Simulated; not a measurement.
Crystal: BP.

```
P B
1.0
     0.00000    2.26900    2.26900
     2.26900    0.00000    2.26900
     2.26900    2.26900    0.00000
P B
1 1
Direct
  0.75000 0.75000 0.75000
  0.00000 0.00000 0.00000
```

Base run:

- Program: an electronic-structure code
- Functional: r2SCAN
- Potentials or basis: all-electron LAPW, scalar-relativistic
- Cutoff: 281 eV
- Density cutoff: 1123 eV
- Basis error allowed: 0.001 eV/atom
- k mesh: 10 × 10 × 10
- Occupations: fermi-dirac, width 0.05 eV
- Spin: no spin polarisation

Its results: band gap on the k mesh 1.42 eV, indirect (least direct gap 3.60 eV); pressure -0.2 GPa.

**Question.** After a change of settings the same cell gave: band gap on the k mesh 1.14 eV, indirect (least direct gap 3.37 eV); pressure -2.0 GPa. Which change was it?
A. functional from r2SCAN to PBE
B. functional from r2SCAN to BLYP; dispersion from none to D3(BJ)
C. functional from r2SCAN to PBEsol
D. functional from r2SCAN to RPBE

**Answer.** C.

r2SCAN gives the wider gap, since meta-GGAs in the generalised Kohn-Sham scheme recover part of the derivative discontinuity.

Not every run made on this cell is shown here.

Cost: 6 timed runs behind this (inputs of 2 atoms) took 5.6 to 9.6 s of wall time each (median 8.8 s), on one thread of Arm Neoverse V1 or Arm Neoverse V2. Among them: PBE single point, 5.9 s; RPBE band structure, 9.6 s. This isn't a like-for-like benchmark. The hosts were shared, and the program was a development build.
